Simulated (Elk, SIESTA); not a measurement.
This is a calculation of TiAl for Elk 11.2.3 (patched build). Atoms were shifted at random by some hundredths of an Å from the given cell, which wasn't relaxed again for these runs. 

elk.in

```
tasks
  0

xctype
  22

rgkmax
  10.0

gmaxvr
  20.0

lmaxapw
  10

lmaxo
  10

nrmtscf
  1.5

nxlo
  2

lorbcnd
  .true.

nempty
  8

epspot
  1e-06

epsengy
  1e-05

maxscl
  120

stype
  3

swidth
  0.001837466

tforce
  .true.

sppath
  './'

avec
  5.36171993340 0.00000000000 0.00000000000
  0.00000000000 5.36171993340 0.00000000000
  0.00000000000 0.00000000000 7.67058731247

atoms
  2
  'Ti.in'
  1
  0.0023460000 0.0147050000 -0.0054120000   0.000 0.000 0.000
  'Al.in'
  1
  0.5102340000 0.5111360000 0.5054280000   0.000 0.000 0.000

ngridk
  9 9 7
```

Ti.in

```
 'Ti'                                       : spsymb
 'titanium'                                 : spname
  -22.0000                                  : spzn
   87256.20317                              : spmass
  0.426401E-06    2.4000    49.1981    500    : rminsp, rmt, rmaxsp, nrmt
   9                                        : nstsp
   1   0   1   2.00000  T                   : nsp, lsp, ksp, occsp, spcore
   2   0   1   2.00000  T
   2   1   1   2.00000  T
   2   1   2   4.00000  T
   3   0   1   2.00000  F
   3   1   1   2.00000  F
   3   1   2   4.00000  F
   3   2   2   2.00000  F
   4   0   1   2.00000  F
   1                                        : apword
    0.1500   0  F                           : apwe0, apwdm, apwve
   0                                        : nlx
   5                                        : nlorb
   0   2                                    : lorbl, lorbord
    0.1500   0  F                           : lorbe0, lorbdm, lorbve
    0.1500   1  F
   1   2                                    : lorbl, lorbord
    0.1500   0  F                           : lorbe0, lorbdm, lorbve
    0.1500   1  F
   2   2                                    : lorbl, lorbord
    0.1500   0  F                           : lorbe0, lorbdm, lorbve
    0.1500   1  F
   0   2                                    : lorbl, lorbord
    0.1500   0  F                           : lorbe0, lorbdm, lorbve
   -2.2872   0  T
   1   2                                    : lorbl, lorbord
    0.1500   0  F                           : lorbe0, lorbdm, lorbve
   -1.4164   0  T
```

File Al.in:

```
 'Al'                                       : spsymb
 'aluminium'                                : spname
  -13.0000                                  : spzn
   49184.33496                              : spmass
  0.554700E-06    2.2000    55.3437    400    : rminsp, rmt, rmaxsp, nrmt
   6                                        : nstsp
   1   0   1   2.00000  T                   : nsp, lsp, ksp, occsp, spcore
   2   0   1   2.00000  T
   2   1   1   2.00000  F
   2   1   2   4.00000  F
   3   0   1   2.00000  F
   3   1   1   1.00000  F
   1                                        : apword
    0.1500   0  F                           : apwe0, apwdm, apwve
   0                                        : nlx
  4    : nlorb
   0   2                                    : lorbl, lorbord
    0.1500   0  F                           : lorbe0, lorbdm, lorbve
    0.1500   1  F
   1   2                                    : lorbl, lorbord
    0.1500   0  F                           : lorbe0, lorbdm, lorbve
    0.1500   1  F
   1   2                                    : lorbl, lorbord
    0.1500   0  F                           : lorbe0, lorbdm, lorbve
   -2.5562   0  T
   2   2
    0.3000   0  F
    0.3000   1  F
```

Potentials or basis: APW+lo converged.

Command:

```bash
$ OMP_NUM_THREADS=2 elk
```

Q: Set up the same calculation for SIESTA 5.4.2. Potentials or basis there: files PseudoDojo sr-pbesol-0.4.1-standard, DZP (energy shift 0.003 Ry; two zetas on semicore shells).

A: As run (cutoffs and basis follow the program's own potentials, and thresholds, step limits or extra output files can differ):

The input TiAl.fdf:

```
SystemName                      TiAl
SystemLabel                     TiAl
NumberOfSpecies                 2
NumberOfAtoms                   2
%block ChemicalSpeciesLabel
  1  22 Ti
  2  13 Al
%endblock ChemicalSpeciesLabel

LatticeConstant                 1.0 Ang
%block LatticeVectors
     2.8373000000     0.0000000000     0.0000000000
     0.0000000000     2.8373000000     0.0000000000
     0.0000000000     0.0000000000     4.0591000000
%endblock LatticeVectors
AtomicCoordinatesFormat         Fractional
%block AtomicCoordinatesAndAtomicSpecies
     0.0023460000     0.0147050000    -0.0054120000  1  Ti
     0.5102340000     0.5111360000     0.5054280000  2  Al
%endblock AtomicCoordinatesAndAtomicSpecies

%block kgrid.MonkhorstPack
    9   0   0  0.0
    0   9   0  0.0
    0   0   7  0.0
%endblock kgrid.MonkhorstPack
XC.Functional                   GGA
XC.Authors                      PBEsol
PAO.BasisSize                   DZP
PAO.EnergyShift                 0.003 Ry
Mesh.Cutoff                     800 Ry
OccupationFunction              FD
ElectronicTemperature           0.05 eV
MaxSCFIterations                120
SCF.MustConverge                false
SCF.Mixer.Method                Pulay
SCF.Mixer.Weight                0.25
SCF.Mixer.History               8
SCF.DM.Tolerance                5.0e-05
SCF.H.Tolerance                 1.0e-03 eV
WriteForces                     true
Charge.Mulliken                 end
%block PAO.Basis
  Ti 5
  n=3 0 2
    3.151 0.000
  n=4 0 2
    8.703 0.000
  n=3 1 2
    3.568 0.000
  n=4 1 1
    8.703
  n=3 2 2
    6.267 0.000
%endblock PAO.Basis
```

Potentials or basis: PseudoDojo 0.4 standard (PBEsol files), converted to PSML, two zetas on semicore shells, DZP (energy shift 0.003 Ry; two zetas on semicore shells).

Command:

```sh
$ siesta TiAl.fdf > TiAl.out 2>&1
```

Both were run:

|  | Elk | SIESTA |
| --- | --- | --- |
| Largest force | 0.256 eV/Å | 0.277 eV/Å |

Wall times with 2 atoms in the input: PBEsol single point in SIESTA, 1.7 min on one thread of Arm Neoverse V2. The hosts were shared with other jobs, which can slow a run.
